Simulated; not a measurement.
**LaBi: properties at the relaxed cell**

The task here is to estimate one member of a computed series from the others.

The COD entry's cell or inner coordinates are ideal or old and differ from later refinements, so a difference from it is no clean test against experiment.

Method: DFT PBE, scalar-relativistic, plane waves, PAW.

1 further run of the same task is left out (set aside as unsound or not needed).

### The system as given

Symmetry: Fm-3m, No. 225, cubic system. Conventional cell: a = 6.661 Å, b = 6.661 Å, c = 6.661 Å, α = 90.00°, β = 90.00°, γ = 90.00°. Around La (site symmetry m-3m) lie 6 Bi at 3.33 Å. Bi (site symmetry m-3m) is surrounded by 6 La at 3.33 Å.

As a file:

```
La Bi
1.0
     0.00000    3.33036    3.33036
     3.33036    0.00000    3.33036
     3.33036    3.33036    0.00000
La Bi
1 1
Direct
  0.00000 0.00000 0.00000
  0.50000 0.50000 0.50000
```

This cell was relaxed beforehand with the same method: volume 36.94 Å³/atom, gap on the mesh none (metal).

Set-up of the first run:

The input, input.yaml:

```yaml
crystal:
  lattice:
    - [0.0, 3.296715575, 3.296715575]
    - [3.296715575, 0.0, 3.296715575]
    - [3.296715575, 3.296715575, 0.0]
  atoms:
    - { symbol: La, position: [0.0, 0.0, 0.0] }
    - { symbol: Bi, position: [0.5, 0.5, 0.5] }
basis:
  ecutwfc: 420
kpoints:
  mp_grid: { grid: [12, 12, 12] }
hamiltonian:
  xc: pbe
scf:
  occupations: { method: gaussian, width: 0.1 }
output:
  forces: true
  stress: true
  eigenvalues: true
```

On the command line:

```console
$ dft run input.yaml --threads 1 --pin off --max-ram 2560MiB --backend cpu --events-out ev --progress --plain --runs-dir out
```

Among the steps run: The cell scaled to 0.97 of its volume; Point at V/V0 = 1.03; Point at V/V0 = 0.94; Point at V/V0 = 1.06; The cell scaled to 0.91 of its volume; The cell scaled to 1.10 of its volume; Point at V/V0 = 0.88.

One table of the session follows, with a row left open; its other results are not shown here.

It belongs to the step «Energy against volume». 

```
volume (Å³/atom)  energy above the lowest point (meV/atom)  pressure (GPa)
          32.505                                      98.1            7.93
          33.614                                         ?               ?
          34.722                                      21.9            3.33
          35.830                                       5.2            1.54
          36.938                                       0.0            0.00
          38.046                                       4.6           -1.31
          39.154                                      17.6           -2.43
          40.632                                      46.0           -3.67
```

Q: Estimate the row for volume (Å³/atom) = 33.614 from the others.

Worked estimate for «energy above the lowest point (meV/atom)». A straight line through the neighbours (32.505, 98.1) and (34.722, 21.9) gives 98.1 + (21.9 − 98.1) × (33.614 − 32.505) / (34.722 − 32.505) = 60.0; a parabola fitted to 3 rows on both sides gives 52.9.

As computed: energy above the lowest point (meV/atom): 52.1; pressure (GPa): 5.45. In «energy above the lowest point (meV/atom)» the line misses by +7.9 and the parabola by +0.8.

Wall times with 2 atoms in the input, where recorded: PBE single point (7 runs), 4.7 to 6.5 s each; PBE cell relaxation, 33 s. They ran on one thread of Arm Neoverse V1. This isn't a like-for-like benchmark. The hosts were shared with other jobs. The program was a development build.
